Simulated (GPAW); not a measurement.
SnPt, 4 atoms in the cell. It takes space group P6_3/mmc (No. 194, hexagonal). Conventional cell: a = 4.101 Å, b = 4.101 Å, c = 5.441 Å, α = 90.00°, β = 90.00°, γ = 120.00°. Pt (site symmetry -3m) has 2 Pt at 2.72 Å and 6 Sn at 2.73 Å as nearest neighbours. Sn (site symmetry -6m2) is surrounded by 6 Pt at 2.73 Å. 

- Program: GPAW 26.7.0
- Task: equation of state
- Functional: LDA
- Potentials or basis: the program's PAW data sets (release 1.2.1) made for this functional
- Cutoff: 600 eV
- Basis: pw
- k mesh: 5 × 5 × 3
- Occupations: fermi-dirac, width 0.05 eV
- Spin: no spin polarisation
- Hubbard terms: Pt d U = 5 eV
- Maxiter: 150
- Eos scales: [0.94, 0.96, 0.98, 1.0, 1.02, 1.04, 1.06]

Potentials or basis: the program's PAW data sets (release 1.2.1) made for this functional, pw.

The run is started by

```bash
$ OMP_NUM_THREADS=1 python run.py
```

Hardware: 1 thread of Arm Neoverse V1, on a shared host.

Estimate the wall time of this run.

Run time: 4.1 min on 1 thread of Arm Neoverse V1, with other jobs on the host, peak memory 0.34 GiB. Counts: scf iterations 84, plane waves 2546, bands 49, k points 12.
